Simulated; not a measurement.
**Phonon spectrum of Ni$_{3}$Sn**

Level of theory: DFT PBE, scalar-relativistic, plane waves, PAW. Plane waves to 420 eV; Γ-centred k mesh 12×12×10; Fermi-Dirac smearing of 0.15 eV. No spin polarisation. Phonons by linear response, acoustic sum rule imposed.

The cell, relaxed at this level:
```
Ni Sn
1.0
     5.32079    0.00000    0.00000
    -2.66040    4.60794    0.00000
     0.00000    0.00000    4.26087
Ni Sn
6 2
Direct
  0.84062 0.68123 0.25000
  0.15938 0.84062 0.75000
  0.31877 0.15938 0.25000
  0.15938 0.31877 0.75000
  0.84062 0.15938 0.25000
  0.68123 0.84062 0.75000
  0.33333 0.66667 0.25000
  0.66667 0.33333 0.75000
```

It was relaxed at this level from a cell as deposited in COD. In a metal, frequencies and elastic constants depend on the k mesh and the smearing, soft modes and shear constants most. Some empty bands missed the eigensolver's threshold. Spin–orbit coupling is left out, which matters for heavy elements. The q mesh is coarse, so values between its points are rough.

Force constants from linear response on a 2×2×2 q mesh.

Q: Is the structure dynamically stable on the q mesh?

A: Yes, on this mesh: no mode is imaginary.

Q: Give the frequencies (cm⁻¹) at the zone-boundary points of high symmetry (interpolated where a point lies off the q mesh).

A:
```
point                  q                                                                                    frequencies
    M  0.500 0.000 0.000    76 78 84 88 128 129 130 141 148 150 151 156 160 186 190 192 197 198 209 216 217 221 235 235
    K  0.333 0.333 0.000    90 90 97 97 105 107 138 138 147 160 164 164 171 171 193 193 194 195 208 208 218 228 228 231
    A  0.000 0.000 0.500    86 86 86 86 121 121 128 128 128 128 159 159 159 159 161 161 189 189 229 229 251 251 251 251
    L  0.500 0.000 0.500  97 97 104 104 124 124 132 132 149 149 152 152 171 171 173 173 200 200 213 213 228 228 238 238
    H  0.333 0.333 0.500  95 95 119 119 125 125 128 128 147 147 150 150 160 160 193 193 196 196 214 214 226 226 232 232
```

Run time: the PBE phonon run behind this took 44 min on 4 threads of AMD EPYC 9R45 (Zen 5), with a peak memory of 6.5 GiB. Launch command: `dft run input.yaml --threads 4 --pin off --max-ram 8192MiB --backend cpu --events-out ev --progress --plain --runs-dir out`. The host was shared, so the time is rough. The program was a development build.
